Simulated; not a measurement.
Calculated gradients around a point defect for HgTe with phosphorus replacing Te

Defect: phosphorus replacing Te, cell charge -1, 24 atoms; a supercell of HgTe (space group P3_121) built from a Materials Project structure (computed, not necessarily an observed phase), with all atoms left at the host's positions.

Space group C2 (No. 5); a = 16.1269, b = 9.3109, c = 10.4232 Å.

| site | Wyckoff | site symmetry | x | y | z |
| --- | --- | --- | --- | --- | --- |
| Hg1 | 2a | 2 | 0.0000 | 0.8419 | 0.0000 |
| Hg2 | 4c | 1 | 0.2500 | 0.5919 | 0.0000 |
| Hg4 | 2a | 2 | 0.0000 | 0.3419 | 0.0000 |
| Hg5 | 4c | 1 | 0.1710 | 0.8290 | 0.6667 |
| Hg6 | 4c | 1 | 0.4210 | 0.5790 | 0.6667 |
| Hg7 | 4c | 1 | 0.9210 | 0.5790 | 0.6667 |
| Hg8 | 4c | 1 | 0.1710 | 0.3290 | 0.6667 |
| P | 2b | 2 | 0.0000 | 0.7572 | 0.5000 |
| Te14 | 4c | 1 | 0.2500 | 0.5072 | 0.5000 |
| Te16 | 2b | 2 | 0.0000 | 0.2572 | 0.5000 |
| Te17 | 4c | 1 | 0.1286 | 0.8714 | 0.1667 |
| Te18 | 4c | 1 | 0.3786 | 0.6214 | 0.1667 |
| Te19 | 4c | 1 | 0.8786 | 0.6214 | 0.1667 |
| Te20 | 4c | 1 | 0.1286 | 0.3714 | 0.1667 |

One atom of each set is listed; the run and its k-mesh use a cell of 24 atoms with edges of 9.31, 9.31, 10.42 Å.

Level of theory: DFT, PBE, plane waves and PAW, scalar-relativistic, 420 eV cutoff, Γ-centred 3×3×2 k-points, Fermi–Dirac smearing 0.01 eV, cell charge -1.

V_zz is the principal component of the electric field gradient with the largest magnitude, η = (V_xx − V_yy)/V_zz and C_Q = eQV_zz/h.

Moments used: Q(201Hg) = 387.0 mb. A dash for C_Q marks nuclei without such a moment.

The last gradient column comes from a run on the pure host: its own cell of 6 atoms at the same lattice, PBE, 8×8×4 k-points, atoms as given. Small differences can come from the two k-meshes.

**Question.** List the sites by distance from the defect with their parameters.

**Answer.** The run is not spin-polarised.

```csv
site,atoms alike,distance (Å),V_zz (10²¹ V/m²),η,C_Q (MHz),V_zz (η) in the pure host
P,1,0.00,-8.46,0.45,–,Te -36.3 (0.62)
Hg7,2,2.72,-40.8,0.09,-382,-41.7 (0.09)
Hg5,2,3.33,-39.9,0.18,-374,-41.7 (0.09)
Hg6,2,3.69,-41.5,0.11,-388,-41.7 (0.09)
Te19,2,4.18,-36.4,0.68,–,-36.3 (0.62)
Te17,2,4.18,-38.4,0.58,–,-36.3 (0.62)
Te16,1,4.66,-36.6,0.60,–,-36.3 (0.62)
Te14,2,4.66,-38.2,0.58,–,-36.3 (0.62)
Hg8,2,5.15,-41.8,0.09,-392,-41.7 (0.09)
Te20,2,5.41,-32.8,0.78,–,-36.3 (0.62)
Hg2,2,6.77,-41.6,0.09,-389,-41.7 (0.09)
```

The nearest sites are listed, then the nearest (where missing) and the farthest of each element: 11 of 14 sites, with |V_zz| up to 42.4 on the others.

Against the pure host, among the host's own atoms, the gradient tensor moves most on Te20 at 5.41 Å, by 10.00 along its most changed direction (V_zz from -36.3 to -32.8); on Hg2, the farthest listed (6.77 Å), it moves by 0.16.

The impurity has 2 Hg at 2.72 Å, angle 105°; also 2 Hg at 3.33 Å.

The defect repeats with the cell of 24 atoms, so it feels its images. Te16, Te14, Hg8 and Hg2 lie about as near to a second image as to the first, so V_zz and η there (zeros too) aren't those beside a lone defect. A uniform background compensates the cell's charge. Spin–orbit coupling is left out, which by the program's warning shifts gradients at and beside heavy atoms such as Hg by some per cent, and by up to a factor of two. The neighbours have not yet relaxed around the defect (largest force 1.7 eV/Å), and relaxing can change the values around it severalfold.

Cost: of two timed runs behind this (inputs of 6 to 24 atoms), the shorter took 48 s of wall time and the longer 93 s, on 1 to 4 threads of Arm Neoverse V1 or Arm Neoverse V2. Launch command of the longer: `dft run input.yaml --threads 4 --pin off --max-ram 8192MiB --backend cpu --events-out ev --progress --plain --runs-dir out`. The machines were shared with other jobs. The program was a development build.
